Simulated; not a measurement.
**Li₃Hg under strains and displacements**

Theory: DFT PBEsol, scalar-relativistic, plane waves, PAW.

Cutoff 420 eV; k points 10×10×10 on the computed 4-atom cell (Γ-centred); Gaussian smearing, width 0.10 eV; no spin polarisation.

Reference cell:

```
Li Hg
1.0
     0.00000    3.28050    3.28050
     3.28050    0.00000    3.28050
     3.28050    3.28050    0.00000
Li Hg
3 1
Direct
  0.25000 0.25000 0.25000
  0.75000 0.75000 0.75000
  0.50000 0.50000 0.50000
  0.00000 0.00000 0.00000
```

Each variant moves atoms of this cell by the vectors given, if any (Å), and then applies a symmetric strain (tensor components, Cartesian axes). The reference cell isn't relaxed at this level. Energies are per atom at zero smearing, counted from the lowest variant. Pressure is positive in compression.

1. no strain; moves: Li1 (-0.032, 0.029, 0.144)
2. strain (xx yy zz yz xz xy, %) 2.11 -6.89 2.11 1.84 -1.06 -1.84; moves: Li1 (-0.197, 0.060, -0.032); Li2 (-0.032, -0.060, -0.197); Li3 (0.281, 0.000, 0.281); Hg4 (-0.052, 0.000, -0.052)
3. strain (xx yy zz yz xz xy, %) -4.98 0.23 -1.18 0.00 -0.53 0.09; moves: Li1 (-0.001, 0.008, 0.005); Li2 (-0.002, 0.092, 0.068); Li3 (0.032, -0.022, 0.053); Hg4 (-0.029, -0.077, -0.126)

| result | ΔE (meV/atom) | P (GPa) | largest force (eV/Å) |
| --- | --- | --- | --- |
| A | 0.0 | -1.18 | 0.33 |
| B | 96.7 | 0.63 | 1.30 |
| C | 8.6 | 0.75 | 0.56 |

Problem. Which variant gave which result?

Solution. A is 1, B is 2, C is 3. The pressure falls as the cell grows: from the smallest volume to the largest the variants are 3, 2, 1.

Spin–orbit coupling is left out, which can shift energies with elements as heavy as these.

Run times: 3 timed runs behind this (PBEsol single point; inputs of 4 atoms) needed 14 to 31 s of wall time each, on one thread (processor not recorded). The program was a development build.
